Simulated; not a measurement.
Input and command of a plane-wave DFT calculation:

```yaml
crystal:
  lattice:
    - [4.0416538549, 0.0, 0.0]
    - [-2.0208269274, 3.5001749116, 0.0]
    - [0.0, 0.0, 6.6411715302]
  atoms:
    - { symbol: Al, position: [0.3333333333, 0.6666666667, 0.0006951207] }
    - { symbol: Al, position: [0.6666666667, 0.3333333333, 0.5006951207] }
    - { symbol: As, position: [0.3333333333, 0.6666666667, 0.3753048793] }
    - { symbol: As, position: [0.6666666667, 0.3333333333, 0.8753048793] }
basis:
  ecutwfc: 420
kpoints:
  mp_grid: { grid: [12, 12, 4] }
hamiltonian:
  xc: pbe
scf:
  occupations: { method: fixed }
output:
  forces: true
  stress: true
  eigenvalues: true
relax:
  adjacent_minimum: "off"
  f_tol: 0.001
  max_steps: 60
  cell: { stress_tol: 0.01 }
```

```bash
dft run input.yaml --threads 1 --pin off --max-ram 3072MiB --backend cpu --events-out ev --progress --plain --runs-dir out
```

Processor: Arm Neoverse V1, 1 thread, on a host shared with other jobs.

How long does it run, and how much memory does it take?

About 33 s on 1 thread of Arm Neoverse V1, on a shared host, peak memory 0.38 GiB. It solves 22 bands at 57 k points (the mesh reduced by the symmetry that the task leaves, which can be less than the crystal's) with about 1811 plane waves (on the last cell), in 17 SCF iterations over 3 ionic steps.
